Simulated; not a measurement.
# FeBiO3 (R3c): which magnetic order lies lowest, part 2 of 2

Which of a few magnetic orders of FeBiO3 (R3c) is lowest at one geometry?

DFT PBE, scalar-relativistic, plane waves, PAW. Earlier steps stand in the parts before.

## 5. Relaxing the chosen order

input.yaml reads:

```yaml
crystal:
  lattice:
    - [2.7788703286, 1.6043815323, 4.6141961308]
    - [-2.7788703286, 1.6043815323, 4.6141961308]
    - [0.0, -3.2087630645, 4.6141961308]
  atoms:
    - { symbol: Fe, position: [0.2169460933, 0.2169460933, 0.2169460933], spin: 3.85 }
    - { symbol: Fe, position: [0.7169460933, 0.7169460933, 0.7169460933], spin: -3.85 }
    - { symbol: Bi, position: [-0.0025484503, -0.0025484503, -0.0025484503] }
    - { symbol: Bi, position: [0.4974515497, 0.4974515497, 0.4974515497] }
    - { symbol: O, position: [0.397725802, 0.5279716896, 0.9440048655] }
    - { symbol: O, position: [0.9440048655, 0.397725802, 0.5279716896] }
    - { symbol: O, position: [0.5279716896, 0.9440048655, 0.397725802] }
    - { symbol: O, position: [0.4440048655, 0.0279716896, 0.897725802] }
    - { symbol: O, position: [0.0279716896, 0.897725802, 0.4440048655] }
    - { symbol: O, position: [0.897725802, 0.4440048655, 0.0279716896] }
basis:
  ecutwfc: 420
  ecutrho_ratio: 4
kpoints:
  mp_grid: { grid: [4, 4, 4] }
hamiltonian:
  xc: pbe
scf:
  occupations: { method: gaussian, width: 0.05 }
  lower_state_search: "off"
output:
  forces: true
  stress: true
  eigenvalues: true
  populations: true
magnetization:
  spin_polarized: true
relax:
  f_tol: 0.01
  max_steps: 30
  cell: { stress_tol: 0.05 }
checkpoint:
  read: start.run
  write: ck
  compress: false
  write_wavefunctions: false
  write_every: 100000
```

start.run is the folder with the converged state of an earlier run on this cell.

Run with:

```console
$ dft run input.yaml --threads 4 --pin off --max-ram 10240MiB --backend cpu --events-out ev --progress --plain --runs-dir out
```

The program printed:

```text
Warning: checkpoint.read: spin seed differs: saved 7486d4dc9a8a…, current a6524d627907…; the loaded state replaces the seed-built initial guess (but the starting_ns of a DFT+U solve that opens without the state's occupation matrices), so the run may converge into the producing seed's basin, or, where the symmetry group that follows from this deck's starting moments and starting_ns does not hold the saved magnetisation, lose that magnetisation at its first build. Where atoms have moved since the state was saved, this difference can also decide whether moments are moved with them. A self-consistent run of this deck without the state starts from its starting moments and, under a DFT+U term, its starting_ns
Warning: RAYON_NUM_THREADS=4 ignored (pool sized by the plan → 4); use --threads N
Engine: dft, x86_64-unknown-linux-gnu
Pseudopotentials: kind: paw
Pseudopotential: Fe, paw, valence charge 16, recommended cutoff 420 eV (normal), Fe.paw
Pseudopotential: Bi, paw, valence charge 15, recommended cutoff 420 eV (normal), Bi.paw
Pseudopotential: O, paw, valence charge 6, recommended cutoff 420 eV (normal), O.paw
Functional definition: PBE
  parameter kappa = 0.804
  parameter beta = 0.06672455060314922
  exchange = pbe_x(kappa = kappa, mu = beta*pi^2/3)
  correlation = pbe_c(beta = beta)
Crystal: 10 atoms, lattice volume = 123.431 Å³
Basis set: ecut = 420 eV, 2427 PW (Γ), exchange–correlation on 80×80×80 points (8 copies of the dense FFT grid, shifted against one another)
Bands: 64, of which v1, the nominal top of the filled ones, is band 49 counted from 1 (48 counted from 0)
Symmetry: 3 space group operations
Space group: R3 (ITA 146), of the structure as read, at distance tolerance 5.0e-5 Å
Magnetic group: BNS 161.71 (UNI 1301), of the structure as read, at distance tolerance 5.0e-5 Å
k-points: 14 of 64 (time reversal used)
Non-local potential: Fe, projectors of the file, l = 0: 3, l = 1: 2, l = 2: 3, l = 3: 1
Non-local potential: Bi, projectors of the file, l = 0: 2, l = 1: 2, l = 2: 2, l = 3: 2
Non-local potential: O, projectors of the file, l = 0: 2, l = 1: 2, l = 2: 1
PAW form: soft (Blöchl's): semilocal exchange-correlation on the pseudo side does not see the compensation charge
PAW one-centre angular grid: Fe, 590 points (default); XC on 64 Gauss nodes
PAW one-centre angular grid: Bi, 590 points (default); XC on 64 Gauss nodes
PAW one-centre angular grid: O, 110 points (default); XC on 64 Gauss nodes
Initial density: read from a saved state, or passed on in memory by an earlier SCF of this step, an earlier step, the calling program or the single point that the run made first
Starting moments: Σ|m| = 7.7 μB on 2 of 10 sites; this step starts from the density that it was given
Initial wavefunctions: pseudopotential atomic-orbital guess
Functional: x = pbe(κ = 0.804, μ = 0.2195149727645171), c = pbe(β = 0.06672455060314922)
iter 1 solved again at ethr=4.67e-8 eV; its pass at ethr=3.10e-3 eV (dr2=4.58e-5 eV) is discarded
SCF iter   1: F=—  HF=-37155.797937 eV  |F-HF|=—  |Δ(HF+E_count)|=         —  Δρ=1.75e-5 (↑1.75e-5 ↓1.62e-5)  dr2=2.51e-7  dr2_m=1.71e-7  M=0.000 μB ∫|m|=8.061 μB  β_m=0.30  ethr=4.67e-8  ⟨swp⟩=4.1  Hψ=12256  notcnv=0
preconditioner: auto → Resta (q_TF=auto, 2.625 Å⁻¹)  ε∞=4.8  [insulator: Δε(μ)=0.894 eV  Ē_g=15.589 eV  σ=0.050 eV  W_gap=1.00  n_scr=32 (ndim 8)  ℏωp=30.3 eV  f_vac=0.000  D(μ)=0.00/eV (n_scr^D=0)  ε∞_Penn≈4.8]
spin=Collinear: Resta preconditioning applied to the charge; magnetization (m = ρ↑ − ρ↓) channel mixes plain (no charge-response kernel on spin).
SCF iter   2: F=—  HF=-37155.797937 eV  |F-HF|=—  |Δ(HF+E_count)|=   1.43e-9  Δρ=1.41e-5 (↑1.30e-5 ↓1.41e-5)  dr2=1.01e-7  dr2_m=1.37e-7  M=0.000 μB ∫|m|=8.061 μB  β_m=0.65  ethr=2.56e-10  ⟨swp⟩=2.1  Hψ=3079  notcnv=0
SCF iter   3: F=—  HF=-37155.797937 eV  |F-HF|=—  |Δ(HF+E_count)|=   7.73e-8  Δρ=8.18e-6 (↑8.18e-6 ↓7.59e-6)  dr2=2.32e-7  dr2_m=1.22e-8  M=0.000 μB ∫|m|=8.061 μB  β_m=0.63  ethr=1.02e-10  ⟨swp⟩=6.5  Hψ=6425  notcnv=0
SCF iter   4: F=—  HF=-37155.797937 eV  |F-HF|=—  |Δ(HF+E_count)|=   1.82e-8  Δρ=9.60e-6 (↑9.60e-6 ↓8.46e-6)  dr2=4.00e-7  dr2_m=1.05e-8  M=0.000 μB ∫|m|=8.061 μB  β_m=0.44  ethr=1.03e-10  ⟨swp⟩=2.0  Hψ=3150  notcnv=0
SCF iter   5: F=-37155.797937 eV  HF=-37155.797937 eV  |F-HF|=7.62e-9  |Δ(HF+E_count)|=   3.27e-8  Δρ=1.90e-6 (↑1.00e-6 ↓1.90e-6)  dr2=9.17e-9  dr2_m=7.56e-10  M=0.000 μB ∫|m|=8.061 μB  ethr=1.02e-10  ⟨swp⟩=2.0  Hψ=5071  notcnv=0
SCF 1 converged in 5 iterations: F = -37155.797937 eV  dr2 = 9.17e-9
relax step   1: F+E_penalty+E_count = -37155.79793711 eV  Δ(F+E_penalty+E_count) = +0.000e0 eV  max|allowed force component| = 9.931e-1 eV/Å  Δτ_max = 0.0000 Å  P = +2.891 GPa  Ω = 123.431 Å³  (5 SCF iters, dr2 threshold 1.00e-7 eV, accepted)
[... from here on, the SCF cycles and remarks between the steps are left out ...]
relax step   2: F+E_penalty+E_count = -37155.90341267 eV  Δ(F+E_penalty+E_count) = -1.055e-1 eV  max|allowed force component| = 6.819e-1 eV/Å  Δτ_max = 0.0355 Å  P = +1.061 GPa  Ω = 124.944 Å³  energy of the carried Pulay correction = -5.587e-3 eV  (8 SCF iters, dr2 threshold 1.00e-6 eV, accepted)
relax step   3: F+E_penalty+E_count = -37155.96904935 eV  Δ(F+E_penalty+E_count) = -6.564e-2 eV  max|allowed force component| = 3.890e-1 eV/Å  Δτ_max = 0.0455 Å  P = -0.234 GPa  Ω = 126.920 Å³  energy of the carried Pulay correction = -1.278e-2 eV  (8 SCF iters, dr2 threshold 1.00e-6 eV, accepted)
relax step   4: F+E_penalty+E_count = -37155.99149570 eV  Δ(F+E_penalty+E_count) = -2.245e-2 eV  max|allowed force component| = 1.400e-1 eV/Å  Δτ_max = 0.0190 Å  P = -0.436 GPa  Ω = 127.356 Å³  energy of the carried Pulay correction = -1.435e-2 eV  (8 SCF iters, dr2 threshold 1.00e-6 eV, accepted)
relax step   5: F+E_penalty+E_count = -37155.99847483 eV  Δ(F+E_penalty+E_count) = -6.979e-3 eV  max|allowed force component| = 3.218e-2 eV/Å  Δτ_max = 0.0142 Å  P = +0.380 GPa  Ω = 127.160 Å³  energy of the carried Pulay correction = -1.364e-2 eV  (7 SCF iters, dr2 threshold 1.00e-6 eV, accepted)
relax step   6: F+E_penalty+E_count = -37155.99706091 eV  Δ(F+E_penalty+E_count) = +1.414e-3 eV  max|allowed force component| = 2.547e-2 eV/Å  Δτ_max = 0.0124 Å  P = -0.243 GPa  Ω = 127.789 Å³  energy of the carried Pulay correction = -1.591e-2 eV  (7 SCF iters, dr2 threshold 5.56e-7 eV, accepted)
relax step   7: F+E_penalty+E_count = -37155.99806518 eV  Δ(F+E_penalty+E_count) = -1.004e-3 eV  max|allowed force component| = 6.274e-3 eV/Å  Δτ_max = 0.0031 Å  P = +0.010 GPa  Ω = 127.623 Å³  energy of the carried Pulay correction = -1.531e-2 eV  (6 SCF iters, dr2 threshold 2.45e-7 eV, accepted)
relax step   8: F+E_penalty+E_count = -37156.01646492 eV  Δ(F+E_penalty+E_count) = -1.840e-2 eV  max|allowed force component| = 6.058e-3 eV/Å  Δτ_max = 0.0000 Å  P = +0.251 GPa  Ω = 127.623 Å³  stress off target by 2.61e-1 GPa  SCF on the basis re-selected at this cell (its energy is not comparable with the rows above)  (9 SCF iters)
relax step   9: F+E_penalty+E_count = -37156.01551308 eV  Δ(F+E_penalty+E_count) = +9.518e-4 eV  max|allowed force component| = 1.849e-2 eV/Å  Δτ_max = 0.0034 Å  P = +0.022 GPa  Ω = 127.914 Å³  energy of the carried Pulay correction = -1.072e-3 eV  (7 SCF iters, dr2 threshold 1.70e-7 eV, accepted)
relax step  10: F+E_penalty+E_count = -37156.01530756 eV  Δ(F+E_penalty+E_count) = +2.055e-4 eV  max|allowed force component| = 6.359e-3 eV/Å  Δτ_max = 0.0026 Å  P = -0.027 GPa  Ω = 127.996 Å³  energy of the carried Pulay correction = -1.377e-3 eV  (8 SCF iters, dr2 threshold 2.14e-8 eV, accepted)
relax step  11: F+E_penalty+E_count = -37156.01660883 eV  Δ(F+E_penalty+E_count) = -1.301e-3 eV  max|allowed force component| = 6.330e-3 eV/Å  Δτ_max = 0.0000 Å  P = -0.019 GPa  Ω = 127.996 Å³  stress off target by 4.06e-2 GPa  SCF on the basis re-selected at this cell (its energy is not comparable with the rows above)  (7 SCF iters)
basis re-selected at this cell: Δ(F+E_penalty+E_count) = -1.301e-3 eV, ΔP = +0.007 GPa vs the last step (what re-selecting the basis moved, of the pressure what is left beyond the Pulay correction that the steps carried, after the strain that the cell walked since its last selection, with what the two solves' SCF thresholds leave and, on support functions, any second-order correction that the steps lacked; it is no measure of the basis error at this ecutwfc). This SCF's stress stands 4.06e-2 GPa from its target on what of the cell is left free (relax.cell.stress_tol is 5.00e-2 GPa) and its largest allowed force component is 6.33e-3 eV/Å (relax.f_tol is 1.00e-2 eV/Å): within both
SCF converged after 7 iterations
Magnetization: 0.0000 μB (49.0000 up, 49.0000 down)
Absolute magnetization: 8.3217 μB (∫|ρ↑−ρ↓|, with the PAW one-centre terms)
Spin contamination: 4.3785 ħ² per cell (⟨S²⟩ above its minimum at these occupations)
Per-site moments (μB) at R_I (Å): [(3.483188139830087, 0.8054919870206556), (-3.4831833821839417, 0.8054891620760599), (-0.0008363159400391362, 0.9492691825179144), (0.0008360409342530009, 0.9492731414327914), (0.07844966756146965, 0.8054919870206556), (0.07844966756146993, 0.8054919870206559), (0.07844966756146989, 0.8054919870206558), (-0.07844891480684392, 0.8054891620760599), (-0.07844891480684416, 0.80548916207606), (-0.07844891480684388, 0.80548916207606)]
Free energy (F): -37156.016609 eV
Harris-Foulkes:  -37156.016609 eV  (|F-HF|=7.28e-12)
Internal energy: -37156.016609 eV  (E = F + TS)
E sigma→0 (E₀):  -37156.016609 eV
Fermi energy:    11.493882 eV
--- Per-component energies (eV) ---
  E_band       = -768.917651
  E_kinetic    = 2322.878177
  E_local      = -10111.933116  (includes V_loc(G=0)·N_el)
  E_nonlocal   = 1868.952735
  E_hartree    = 3841.938622
  E_xc         = -976.265290
  E_vxc        = -1149.981476  (∫ρ·V_xc dr)
  E_paw        = -25007.410835  (= ΣΔE_a)
  E_vpaw       = -1382.727455  (= ΣTr[D̂ρ^β])
  E_aug_tail   = 0.016070  (compensation charges beyond the density's cutoff)
  E_ewald      = -9094.192972
  E_smearing   = -0.000000  (= −TS)
  E_closure    = -0.000000  (closes the sum)
  Σ components = -37156.016609   (vs F -37156.016609, Δ=0.00e0)
--- Forces (eV/Å), atoms counted from 1 ---
  atom   1  Fe     0.00000000    -0.00000000    -0.00358892
  atom   2  Fe     0.00000000    -0.00000000    -0.00390872
  atom   3  Bi    -0.00000000    -0.00000000    -0.00541035
  atom   4  Bi    -0.00000000    -0.00000000    -0.00499443
  atom   5  O      0.00342229    -0.00533299     0.00298872
  atom   6  O      0.00290736     0.00563029     0.00298872
  atom   7  O     -0.00632965    -0.00029730     0.00298872
  atom   8  O      0.00626570    -0.00034435     0.00297881
  atom   9  O     -0.00343106    -0.00525408     0.00297881
  atom  10  O     -0.00283463     0.00559843     0.00297881
  max |Σ_I F_I| component: 1.61e-7 eV/Å
--- Stress (GPa, compression-positive) ---
       -0.040632       0.000000       0.000000
       -0.000000      -0.040632       0.000000
        0.000000       0.000000       0.024001
  P = ⅓ Tr σ = -0.0191 GPa (-0.191 kbar)
--- Band table (eV; the first three rows and the last of 28) ---
  k-point 0 ↑: bands = ["-78.9630", "-74.5211", "-44.9899", "-44.9493", "-44.9493", "-40.6591", "-40.6151", "-40.6151", "-11.7343", "-11.7343", "-11.6435", "-11.6435", "-11.6337", "-11.6044", "-11.6044", "-11.5761", "-11.5607", "-11.5607", "-8.0731", "-6.4871", "-6.3703", "-6.3703", "-6.0581", "-6.0581", "0.6432", "2.1890", "4.7662", "4.8443", "4.8443", "5.8416", "5.8742", "5.8742", "6.1333", "6.2664", "6.2664", "7.8325", "7.9115", "7.9115", "8.2051", "8.2051", "9.1700", "9.1700", "9.1860", "9.5149", "9.5149", "9.5740", "10.0180", "10.5138", "10.5138", "12.1127", "12.1127", "12.1320", "13.8754", "13.8754", "15.6707", "15.6707", "16.2471", "16.6534", "16.7295", "16.7295", "17.9781", "19.6033", "20.2248", "20.2248"]
[... 3 lines left out ...]
--- Relaxed structure (9 steps of the walk, 9 accepted, 2 SCFs on fresh bases) ---
  F+E_penalty+E_count = -37156.01660883 eV   max|allowed force component| = 6.330e-3 eV/Å   (the final SCF, on the basis selected at the relaxed cell)
  cell:  # Å, volume = 127.9958 Å³
    - [2.8107316252932812, 1.6227766604997638, 4.676989136505527]
    - [-2.8107316252932812, 1.6227766604997638, 4.676989136505527]
    - [-8.011913799999397e-19, -3.2455533209488476, 4.676989136523111]
  atoms:
    - { symbol: Fe, position: [0.2242310084884968, 0.2242310084884968, 0.22423100848849684] }
    - { symbol: Fe, position: [0.7242317034696395, 0.7242317034696395, 0.7242317034696397] }
    - { symbol: Bi, position: [0.0014455345826912833, 0.0014455345826912833, 0.0014455345826912866] }
    - { symbol: Bi, position: [0.5014433524098391, 0.5014433524098391, 0.5014433524098392] }
    - { symbol: O, position: [0.3882403217787283, 0.5333651652608952, 0.936817680648693] }
    - { symbol: O, position: [0.9368176806486934, 0.3882403217787285, 0.5333651652608956] }
    - { symbol: O, position: [0.5333651652608953, 0.9368176806486932, 0.38824032177872864] }
    - { symbol: O, position: [0.4368200093511762, 0.03336515733122852, 0.8882400668786106] }
    - { symbol: O, position: [0.0333651573312283, 0.8882400668786106, 0.4368200093511762] }
    - { symbol: O, position: [0.8882400668786106, 0.43682000935117626, 0.03336515733122869] }
--- Löwdin populations: 10 sites ---
  site symbol       q [e]    m [muB]
     0     Fe     14.6124     3.6852
     1     Fe     14.6124    -3.6852
     2     Bi     13.6008    -0.0041
     3     Bi     13.6008     0.0041
     4      O      6.8502     0.1143
     5      O      6.8502     0.1143
     6      O      6.8502     0.1143
     7      O      6.8502    -0.1143
     8      O      6.8502    -0.1143
     9      O      6.8502    -0.1143
  spilling = 0.004821 (of n_electrons = 98.000000)
```

Run time: 19 s. Hardware: 4 threads of AMD EPYC 9R05 (Zen 5), shared host; peak memory 0.68 GiB.

How the relaxation went:

```
step  energy from step 1 (meV/atom)  largest force component (eV/Å)  pressure (GPa)  volume (Å³/atom)
   1                            0.0                           0.993            2.89            12.343
   2                          -10.5                           0.682            1.06            12.494
   3                          -17.1                           0.389           -0.23            12.692
   4                          -19.4                           0.140           -0.44            12.736
   5                          -20.1                           0.032            0.38            12.716
   6                          -19.9                           0.025           -0.24            12.779
   7                          -20.0                           0.006            0.01            12.762
   8                          -21.9                           0.006            0.25            12.762
   9                          -21.8                           0.018            0.02            12.791
  10                          -21.7                           0.006           -0.03            12.800
  11                          -21.9                           0.006           -0.02            12.800
```

Step 1 is the start. Step 8 repeats a cell on a basis chosen anew, so the energy can jump there without a move. Step 11 repeats the geometry before it on a plane-wave basis chosen anew for the final cell, which shifts the energy by -0.1 meV/atom. The run keeps the 3 symmetry operations that it found, so it can't reach a distortion that breaks them.

This gives: volume 12.800 Å³/atom, pressure -0.02 GPa, mesh gap 1.10 eV, moments in the atoms' spheres Fe 3.48, -3.48; O 0.08, -0.08 μB.

## 6. Results

What follows sums up all 2 parts.

| quantity | value |
| --- | --- |
| orders tried | 3 |
| lowest | antiferromagnetic, in the cell as typed |
| largest moment there | 3.50 μB |
| next above it | ferromagnetic, 49.9 meV/atom |
| volume in the chosen order | 12.80 Å³/atom at -0.02 GPa |

**Reading.** Of the orders that kept their pattern, the lowest is: antiferromagnetic, in the cell as typed. The next lies 49.9 meV/atom higher. Under stress at this geometry, and so lower once relaxed: antiferromagnetic, in the cell as typed (2.9 GPa); no spin polarisation (-9.8 GPa). Only these orders were tried, at zero temperature; the one found in experiment may not be among them. Spin–orbit coupling is left out, though the cell holds Bi; in elements this heavy it can shift levels and gaps by tenths of an eV.
